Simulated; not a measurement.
**InTe: the effect of exact exchange**

Crystal: InTe.

```
Te In
1.0
     0.00000    3.08000    3.08000
     3.08000    0.00000    3.08000
     3.08000    3.08000    0.00000
Te In
1 1
Direct
  0.50000 0.50000 0.50000
  0.00000 0.00000 0.00000
```

Alike in all runs:

* Program: an electronic-structure code
* Task: single point
* Functional: HSE06 form with a typed share of exact exchange
* Potentials or basis: built-in PAW
* Cutoff: 420 eV (not typed: the program's choice for these potentials)
* k mesh: 4 × 4 × 4
* Occupations: fermi-dirac, width 0.05 eV
* Spin: no spin polarisation

| exact exchange | pressure (GPa) |
| --- | --- |
| 0.05 | 2.2 |
| 0.1 | 1.8 |
| 0.15 | 1.5 |
| 0.2 | 1.2 |
| 0.25 | 0.8 |
| 0.3 | 0.5 |
| 0.4 | ? |
| 0.5 | -0.7 |

What does the run with exact exchange 0.4 give?

Pressure -0.1 GPa.

Worked out: A straight line through the other rows of the pressure, of slope -6.41 GPa per unit of exact exchange, gives -0.1 GPa, against the run's -0.1.

Caveats: all runs use coarse meshes; the PAW data sets come from PBE, with cores solved anew for the run's functional, which leaves a small shift of forces and pressure; the thresholds are loose for stress.

Timing: 8 timed runs behind this (inputs of 2 atoms) needed 9.5 to 11 s of wall time each (median 10 s), on 2 threads of Arm Neoverse V2. Launch command: `dft run input.yaml --threads 2 --pin off --max-ram 5632MiB --backend cpu --events-out ev --progress --plain --runs-dir out`. The hosts were shared with other jobs. The program was a development build.
